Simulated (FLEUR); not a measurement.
The system is ScF3.

```
Sc F
1.0
     4.01245    0.00000    0.00000
     0.00000    4.01245    0.00000
     0.00000    0.00000    4.01245
Sc F
1 3
Cartesian
  0.0000 0.0000 0.0000
  0.0000 0.0000 2.0062
  0.0000 2.0062 0.0000
  2.0062 0.0000 0.0000
```

| Item | Value |
| --- | --- |
| Program | FLEUR MaX-R8.1 (later development tree) |
| Task | single point |
| Functional | PBEsol |
| Potentials or basis | all-electron |
| Basis | FLAPW |
| Kmax | 5.08 1/bohr |
| k mesh | 7 × 7 × 7 |
| Occupations | fermi-dirac, width 0.05 eV |
| Spin | no spin polarisation |
| Gmax | 15.7 1/bohr |
| Muffin-tin radii | Sc 1.93, F 1.48 bohr |
| lmax | Sc 8, F 8 |
| lnonsphr | Sc 8, F 8 |
| Local orbitals a species | Sc 5, F 3 |
| Max iterations | 60 |
| Mixing factor | 0.05 |
| Mixer | Anderson |
| Mixer history | 15 |

On this cell: largest force zero by symmetry; band gap on the k mesh 6.32 eV, indirect (least direct gap 6.82 eV).

The same run follows on a disturbed copy (atoms moved at random, drawn with an rms of 0.05 Å):

```xyz
4
Lattice="4.0125 0.0000 0.0000 0.0000 4.0125 0.0000 0.0000 0.0000 4.0125" Properties=species:S:1:pos:R:3 pbc="T T T"
Sc   -0.0105   -0.0162    0.0346
F     0.0024    0.0059    2.0802
F     0.0509    2.0571    0.0018
F     1.9979    0.0226   -0.0224
```

Problem. What changes?

Solution. The energy moves by +10.7 meV/atom; largest force 0.705 eV/Å; band gap on the k mesh 6.34 eV, indirect (least direct gap 6.84 eV).

Forces in eV/Å, atoms in the order of the input:
```
Sc   0.030  0.575  0.308
F   -0.039  0.065 -0.605
F   -0.089 -0.687  0.135
F    0.096  0.045  0.165
```

Caveats: an odd mesh through Γ misses points on the zone boundary, where band edges often lie.

Of two timed runs behind this (PBEsol single point; inputs of 4 atoms), the shorter needed 23 s of wall time and the longer 8.3 min, on 4 MPI ranks of AMD EPYC 9R45 (Zen 5). Launch command: `inpgen -f crystal.txt -profile fastHighL; mpirun -n 4 fleur_MPI -pe_per_kpt 1`. The hosts were shared with other jobs.
